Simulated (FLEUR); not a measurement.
## Te2Pd (Merenskyite): band structure with RPBE

Te2Pd (Merenskyite):

```
CELL_PARAMETERS angstrom
4.03650 0.00000 0.00000
-2.01825 3.49571 0.00000
0.00000 0.00000 5.12620
ATOMIC_POSITIONS crystal
Te 0.66667 0.33333 0.75000
Te 0.33333 0.66667 0.25000
Pd 0.00000 0.00000 0.00000
```

```json
{
 "Program": "FLEUR MaX-R8.1 (later development tree)",
 "Task": "band structure",
 "Functional": "RPBE",
 "Potentials or basis": "all-electron",
 "Basis": "FLAPW",
 "Kmax": "4.43 1/bohr",
 "k mesh": "6 × 6 × 4",
 "Occupations": "fermi-dirac, width 0.05 eV",
 "Spin": "spin-orbit coupling, no magnetisation",
 "Gmax": "13.7 1/bohr",
 "Muffin-tin radii": "Te 2.21, Pd 2.45 bohr",
 "lmax": "Te 9, Pd 10",
 "Local orbitals a species": "Te 6, Pd 5",
 "Max iterations": "60",
 "Mixing factor": "0.05",
 "Mixer": "Anderson",
 "Mixer history": "15",
 "Density convergence": "1e-05 me/bohr^3"
}
```

The band gap along the path is none (metal or under the smearing width) and the valence electrons inside the program's atomic spheres are Te 18.68; Pd 16.87 (radii Te 2.21, Pd 2.45 bohr).

Levels at the corners of the path, in eV from the Fermi level:
| point | band 59 | band 60 | band 61 | band 62 | band 63 | band 64 | band 65 | band 66 |
| --- | --- | --- | --- | --- | --- | --- | --- | --- |
| Γ | 0.01 | 0.01 | 0.60 | 0.60 | 0.88 | 0.88 | 1.77 | 1.77 |
| M | -2.95 | -2.95 | -2.56 | -2.56 | 0.06 | 0.06 | 2.28 | 2.28 |
| K | -2.00 | -2.00 | -1.67 | -1.67 | -0.46 | -0.46 | -0.36 | -0.36 |
| Γ | 0.01 | 0.01 | 0.60 | 0.60 | 0.88 | 0.88 | 1.77 | 1.77 |
| A | -0.97 | -0.97 | -0.66 | -0.66 | 1.59 | 1.59 | 1.94 | 1.94 |
| L | -2.45 | -2.45 | -0.42 | -0.42 | 0.27 | 0.27 | 1.23 | 1.23 |
| H | -2.82 | -2.82 | -2.78 | -2.78 | 2.20 | 2.20 | 2.48 | 2.48 |
| A | -0.97 | -0.97 | -0.66 | -0.66 | 1.59 | 1.59 | 1.94 | 1.94 |
| L | -2.45 | -2.45 | -0.42 | -0.42 | 0.27 | 0.27 | 1.23 | 1.23 |
| M | -2.95 | -2.95 | -2.56 | -2.56 | 0.06 | 0.06 | 2.28 | 2.28 |
| K | -2.00 | -2.00 | -1.67 | -1.67 | -0.46 | -0.46 | -0.36 | -0.36 |
| H | -2.82 | -2.82 | -2.78 | -2.78 | 2.20 | 2.20 | 2.48 | 2.48 |

Core levels (eV from the Fermi level):
| atom | levels |
| --- | --- |
| 1 Te | 1s1/2 -31604.6, 2s1/2 -4841.3, 2p1/2 -4534.3, 2p3/2 -4259.9, 3s1/2 -960.1, 3p1/2 -834.1, 3p3/2 -782.9, 4s1/2 -160.3, 3d3/2 -561.3, 3d5/2 -550.6 |
| 2 Te | 1s1/2 -31604.6, 2s1/2 -4841.3, 2p1/2 -4534.3, 2p3/2 -4259.9, 3s1/2 -960.1, 3p1/2 -834.1, 3p3/2 -782.9, 4s1/2 -160.3, 3d3/2 -561.3, 3d5/2 -550.6 |
| 3 Pd | 1s1/2 -24154.1, 2s1/2 -3525.7, 2p1/2 -3269.1, 2p3/2 -3109.8, 3s1/2 -636.0, 3p1/2 -534.8, 3p3/2 -507.0, 3d3/2 -328.5, 3d5/2 -323.0 |

Run time: 7.4 min on 1 thread of Arm Neoverse V2 (shared host), peak memory 0.22 GiB.

Caveat: spin-orbit coupling is added in second variation on a limited number of bands.
